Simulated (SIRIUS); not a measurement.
# SnS2 (Berndtite-2T) (P-3m1) in SIRIUS: convergence with smearing width, part 2 of 2

SIRIUS 7.12.0. Earlier steps stand in the parts before.

## (3) With smearing width 0.2 eV

File sirius.json:

```json
{
  "control": {
    "processing_unit": "cpu",
    "std_evp_solver_name": "lapack",
    "gen_evp_solver_name": "lapack",
    "verbosity": 2,
    "print_forces": true,
    "ortho_rf": true,
    "use_second_variation": true,
    "rmt_max": 3.0,
    "num_bands_to_print": 24,
    "save_wf": true
  },
  "parameters": {
    "electronic_structure_method": "full_potential_lapwlo",
    "xc_functionals": ["XC_GGA_X_PBE", "XC_GGA_C_PBE"],
    "core_relativity": "dirac",
    "valence_relativity": "iora",
    "num_fv_states": 33,
    "smearing": "fermi_dirac",
    "smearing_width": 0.0073498644,
    "pw_cutoff": 20,
    "gk_cutoff": 3.45,
    "lmax_apw": 10,
    "lmax_rho": 8,
    "lmax_pot": 8,
    "num_mag_dims": 0,
    "auto_rmt": 0,
    "ngridk": [8, 8, 5],
    "shiftk": [0, 0, 0],
    "num_dft_iter": 80,
    "energy_tol": 1e-07,
    "density_tol": 1e-05,
    "use_symmetry": true
  },
  "settings": {"tol_ne": 1e-10},
  "iterative_solver": {"type": "exact"},
  "mixer": {"type": "anderson", "beta": 0.5, "max_history": 8},
  "unit_cell": {
    "lattice_vectors": [[6.8767133675, 0.0, 0.0], [-3.4383566838, 5.9554084709, 0.0], [0.0, 0.0, 11.0889128993]],
    "atom_types": ["S", "Sn"],
    "atom_files": {"S": "S.json", "Sn": "Sn.json"},
    "atoms": {"S": [[0.6666666667, 0.3333333333, 0.75], [0.3333333333, 0.6666666667, 0.25]], "Sn": [[0.0, 0.0, 0.0]]}
  }
}
```

File S.json:

```json
{
  "name": "sulphur",
  "symbol": "S",
  "number": 16,
  "mass": 32.065,
  "rmin": 1e-06,
  "rmt": 2.26,
  "nrmt": 800,
  "rinf": 13.52,
  "core": "1s",
  "valence": [
    {"basis": [{"enu": -0.06, "dme": 0, "n": 0, "auto": 0}, {"enu": -0.06, "dme": 1, "n": 0, "auto": 0}]},
    {"l": 0, "n": 1, "basis": [{"enu": -0.0966, "dme": 0, "n": 0, "auto": 0}]},
    {"l": 1, "n": 2, "basis": [{"enu": 0.04, "dme": 0, "n": 0, "auto": 0}]},
    {"l": 2, "n": 3, "basis": [{"enu": 0.04, "dme": 0, "n": 0, "auto": 0}]},
    {"l": 3, "n": 4, "basis": [{"enu": 0.04, "dme": 0, "n": 0, "auto": 0}]}
  ],
  "lo": [
    {
      "l": 0,
      "basis": [{"enu": -0.0966, "dme": 0, "n": 0, "auto": 0}, {"enu": -0.0966, "dme": 1, "n": 0, "auto": 0}]
    },
    {
      "l": 0,
      "basis": [{"enu": -0.0966, "dme": 1, "n": 0, "auto": 0}, {"enu": -0.0966, "dme": 2, "n": 0, "auto": 0}]
    },
    {
      "l": 0,
      "basis": [{"enu": -7.4363, "dme": 0, "n": 2, "auto": 1}, {"enu": -7.4363, "dme": 1, "n": 2, "auto": 1}]
    },
    {
      "l": 0,
      "basis": [{"enu": -0.0966, "dme": 0, "n": 0, "auto": 0}, {"enu": 2.2528, "dme": 0, "n": 0, "auto": 0}]
    },
    {"l": 1, "basis": [{"enu": 0.04, "dme": 0, "n": 0, "auto": 0}, {"enu": 0.04, "dme": 1, "n": 0, "auto": 0}]},
    {
      "l": 1,
      "basis": [{"enu": -5.4482, "dme": 0, "n": 2, "auto": 1}, {"enu": -5.4482, "dme": 1, "n": 2, "auto": 1}]
    },
    {
      "l": 1,
      "basis": [{"enu": -5.4482, "dme": 1, "n": 2, "auto": 1}, {"enu": 0.04, "dme": 0, "n": 0, "auto": 0}]
    },
    {"l": 1, "basis": [{"enu": 0.04, "dme": 0, "n": 0, "auto": 0}, {"enu": 3.6425, "dme": 0, "n": 0, "auto": 0}]},
    {"l": 2, "basis": [{"enu": 0.04, "dme": 0, "n": 0, "auto": 0}, {"enu": 0.04, "dme": 1, "n": 0, "auto": 0}]},
    {"l": 2, "basis": [{"enu": 0.04, "dme": 1, "n": 0, "auto": 0}, {"enu": 0.04, "dme": 2, "n": 0, "auto": 0}]},
    {"l": 2, "basis": [{"enu": 0.04, "dme": 0, "n": 0, "auto": 0}, {"enu": 3.0943, "dme": 0, "n": 0, "auto": 0}]},
    {"l": 3, "basis": [{"enu": 0.04, "dme": 0, "n": 0, "auto": 0}, {"enu": 0.04, "dme": 1, "n": 0, "auto": 0}]}
  ],
  "free_atom": [... radial grid and density of the free atom, the start of the SCF ...]
}
```

File Sn.json:

```json
{
  "name": "tin",
  "symbol": "Sn",
  "number": 50,
  "mass": 118.71,
  "rmin": 1e-06,
  "rmt": 2.5,
  "nrmt": 800,
  "rinf": 17.22,
  "core": "1s2s2p3s3p3d",
  "valence": [
    {"basis": [{"enu": -0.06, "dme": 0, "n": 0, "auto": 0}, {"enu": -0.06, "dme": 1, "n": 0, "auto": 0}]},
    {"l": 0, "n": 1, "basis": [{"enu": -0.037, "dme": 0, "n": 0, "auto": 0}]},
    {"l": 1, "n": 2, "basis": [{"enu": 0.04, "dme": 0, "n": 0, "auto": 0}]},
    {"l": 2, "n": 3, "basis": [{"enu": 0.04, "dme": 0, "n": 0, "auto": 0}]},
    {"l": 3, "n": 4, "basis": [{"enu": 0.04, "dme": 0, "n": 0, "auto": 0}]}
  ],
  "lo": [
    {
      "l": 0,
      "basis": [{"enu": -0.037, "dme": 0, "n": 0, "auto": 0}, {"enu": -0.037, "dme": 1, "n": 0, "auto": 0}]
    },
    {
      "l": 0,
      "basis": [{"enu": -4.7145, "dme": 0, "n": 4, "auto": 1}, {"enu": -4.7145, "dme": 1, "n": 4, "auto": 1}]
    },
    {
      "l": 0,
      "basis": [{"enu": -4.7145, "dme": 1, "n": 4, "auto": 1}, {"enu": -0.037, "dme": 0, "n": 0, "auto": 0}]
    },
    {
      "l": 0,
      "basis": [{"enu": -0.037, "dme": 0, "n": 0, "auto": 0}, {"enu": 2.523, "dme": 0, "n": 0, "auto": 0}]
    },
    {"l": 1, "basis": [{"enu": 0.04, "dme": 0, "n": 0, "auto": 0}, {"enu": 0.04, "dme": 1, "n": 0, "auto": 0}]},
    {
      "l": 1,
      "basis": [{"enu": -3.1043, "dme": 0, "n": 4, "auto": 1}, {"enu": -3.1043, "dme": 1, "n": 4, "auto": 1}]
    },
    {
      "l": 1,
      "basis": [{"enu": -3.1043, "dme": 1, "n": 4, "auto": 1}, {"enu": 0.04, "dme": 0, "n": 0, "auto": 0}]
    },
    {"l": 1, "basis": [{"enu": 0.04, "dme": 0, "n": 0, "auto": 0}, {"enu": 2.984, "dme": 0, "n": 0, "auto": 0}]},
    {"l": 2, "basis": [{"enu": 0.04, "dme": 0, "n": 0, "auto": 0}, {"enu": 0.04, "dme": 1, "n": 0, "auto": 0}]},
    {
      "l": 2,
      "basis": [{"enu": -0.7716, "dme": 0, "n": 4, "auto": 1}, {"enu": -0.7716, "dme": 1, "n": 4, "auto": 1}]
    },
    {
      "l": 2,
      "basis": [{"enu": -0.7716, "dme": 1, "n": 4, "auto": 1}, {"enu": 0.04, "dme": 0, "n": 0, "auto": 0}]
    },
    {"l": 2, "basis": [{"enu": 0.04, "dme": 0, "n": 0, "auto": 0}, {"enu": 3.368, "dme": 0, "n": 0, "auto": 0}]},
    {"l": 3, "basis": [{"enu": 0.04, "dme": 0, "n": 0, "auto": 0}, {"enu": 0.04, "dme": 1, "n": 0, "auto": 0}]},
    {"l": 3, "basis": [{"enu": 0.04, "dme": 0, "n": 0, "auto": 0}, {"enu": 2.824, "dme": 0, "n": 0, "auto": 0}]}
  ],
  "free_atom": [... radial grid and density of the free atom, the start of the SCF ...]
}
```

File sirius_start.json:

```json
{
  "control": {
    "processing_unit": "cpu",
    "std_evp_solver_name": "lapack",
    "gen_evp_solver_name": "lapack",
    "verbosity": 1,
    "print_forces": false,
    "ortho_rf": true,
    "use_second_variation": true,
    "rmt_max": 3.0,
    "num_bands_to_print": 24,
    "save_wf": false
  },
  "parameters": {
    "electronic_structure_method": "full_potential_lapwlo",
    "xc_functionals": ["XC_LDA_X", "XC_LDA_C_PW"],
    "core_relativity": "dirac",
    "valence_relativity": "iora",
    "num_fv_states": 33,
    "smearing": "fermi_dirac",
    "smearing_width": 0.0055123983,
    "pw_cutoff": 20,
    "gk_cutoff": 2.76,
    "lmax_apw": 10,
    "lmax_rho": 8,
    "lmax_pot": 8,
    "num_mag_dims": 0,
    "auto_rmt": 0,
    "ngridk": [3, 3, 2],
    "shiftk": [0, 0, 0],
    "num_dft_iter": 30,
    "energy_tol": 0.01,
    "density_tol": 0.05,
    "use_symmetry": true
  },
  "settings": {"tol_ne": 1e-10},
  "iterative_solver": {"type": "exact"},
  "mixer": {"type": "anderson", "beta": 0.5, "max_history": 8},
  "unit_cell": {
    "lattice_vectors": [[6.8767133675, 0.0, 0.0], [-3.4383566838, 5.9554084709, 0.0], [0.0, 0.0, 11.0889128993]],
    "atom_types": ["S", "Sn"],
    "atom_files": {"S": "S.json", "Sn": "Sn.json"},
    "atoms": {"S": [[0.6666666667, 0.3333333333, 0.75], [0.3333333333, 0.6666666667, 0.25]], "Sn": [[0.0, 0.0, 0.0]]}
  }
}
```

Potentials or basis: all-electron FP-LAPW, apw+lo standard.

Launch:

```bash
> OMP_NUM_THREADS=1 sirius.scf --input=sirius_start.json --output=start.json
> OMP_NUM_THREADS=1 sirius.scf --input=sirius.json --output=output.json --task=1
```

What came out:

```
Free energy                                       : -189867.9371 eV
Largest force                                     : 0.246 eV/Å
Band gap on the k mesh                            : 1.47 eV, indirect (least direct gap 1.95 eV)
All electrons inside the program's atomic spheres : Sn 47.88; S 14.70 (radii S 2.26, Sn 2.5 bohr)
```

## (4) With smearing width 0.1 eV

Edit sirius.json of step 3 so:

```diff
@@ -20,3 +20,3 @@
     "smearing": "fermi_dirac",
-    "smearing_width": 0.0073498644,
+    "smearing_width": 0.0036749322,
     "pw_cutoff": 20,
```

S.json is that of step 3.

Sn.json is that of step 3.

sirius_start.json is that of step 3.

Launch:

```bash
> OMP_NUM_THREADS=1 sirius.scf --input=sirius_start.json --output=start.json
> OMP_NUM_THREADS=1 sirius.scf --input=sirius.json --output=output.json --task=1
```

Results:

- Free energy: -189867.9344 eV
- Largest force: 0.238 eV/Å
- Band gap on the k mesh: 1.47 eV, indirect (least direct gap 1.95 eV)
- All electrons inside the program's atomic spheres: Sn 47.88; S 14.70 (radii S 2.26, Sn 2.5 bohr)

## (5) With smearing width 0.05 eV

Edit sirius.json of step 4 so:

```diff
@@ -20,3 +20,3 @@
     "smearing": "fermi_dirac",
-    "smearing_width": 0.0036749322,
+    "smearing_width": 0.0018374661,
     "pw_cutoff": 20,
```

S.json is that of step 4.

Sn.json is that of step 4.

sirius_start.json is that of step 4.

Launch:

```bash
> OMP_NUM_THREADS=1 sirius.scf --input=sirius_start.json --output=start.json
> OMP_NUM_THREADS=1 sirius.scf --input=sirius.json --output=output.json --task=1
```

Hardware: 1 thread of Arm Neoverse V2, shared host.

Results:

```
Free energy                                       : -189867.9344 eV
Largest force                                     : 0.238 eV/Å
Band gap on the k mesh                            : 1.47 eV, indirect (least direct gap 1.95 eV)
All electrons inside the program's atomic spheres : Sn 47.88; S 14.70 (radii S 2.26, Sn 2.5 bohr)
```

## (6) With smearing width 0.025 eV

Edit sirius.json of step 5 so:

```diff
@@ -20,3 +20,3 @@
     "smearing": "fermi_dirac",
-    "smearing_width": 0.0018374661,
+    "smearing_width": 0.0009187331,
     "pw_cutoff": 20,
```

S.json is that of step 5.

Sn.json is that of step 5.

sirius_start.json is that of step 5.

Potentials or basis: all-electron FP-LAPW, apw+lo standard.

Launch:

```bash
> OMP_NUM_THREADS=1 sirius.scf --input=sirius_start.json --output=start.json
> OMP_NUM_THREADS=1 sirius.scf --input=sirius.json --output=output.json --task=1
```

It converged, with:

```
Free energy                                       : -189867.9344 eV
Largest force                                     : 0.238 eV/Å
Band gap on the k mesh                            : 1.47 eV, indirect (least direct gap 1.95 eV)
All electrons inside the program's atomic spheres : Sn 47.88; S 14.70 (radii S 2.26, Sn 2.5 bohr)
```

## (7) With smearing width 0.01 eV

Edit sirius.json of step 6 so:

```diff
@@ -20,3 +20,3 @@
     "smearing": "fermi_dirac",
-    "smearing_width": 0.0009187331,
+    "smearing_width": 0.0003674932,
     "pw_cutoff": 20,
```

S.json is that of step 6.

Sn.json is that of step 6.

sirius_start.json is that of step 6.

Launch:

```bash
> OMP_NUM_THREADS=1 sirius.scf --input=sirius_start.json --output=start.json
> OMP_NUM_THREADS=1 sirius.scf --input=sirius.json --output=output.json --task=1
```

The run converged. Its results:

```
Free energy                                       : -189867.9344 eV
Largest force                                     : 0.238 eV/Å
Band gap on the k mesh                            : 1.47 eV, indirect (least direct gap 1.95 eV)
All electrons inside the program's atomic spheres : Sn 47.88; S 14.70 (radii S 2.26, Sn 2.5 bohr)
```

## (8) Summary

```
smearing width  energy less the tightest run, at zero smearing (meV/atom)  largest force (eV/Å)  gap on the mesh (eV)  SCF cycles
        0.3 eV                                                       9.75                 0.283                 1.475           8
        0.2 eV                                                       1.73                 0.246                 1.467           8
        0.1 eV                                                       0.02                 0.238                 1.465           8
       0.05 eV                                                       0.00                 0.238                 1.465           8
      0.025 eV                                                       0.00                 0.238                 1.465           8
       0.01 eV                                                       0.00                 0.238                 1.465           8
```

Against the tightest run, the energy stays within 1 meV/atom from 0.1 eV on; the largest force stays within 0.005 eV/Å from 0.1 eV on; the gap on the mesh stays within 0.01 eV from 0.3 eV on. The tightest run that finished is the yardstick and may itself not be fully converged.

Caveats: spin-orbit coupling is left out, which moves the levels of the heavy elements; an odd mesh through Γ misses points on the zone boundary, where band edges often lie.
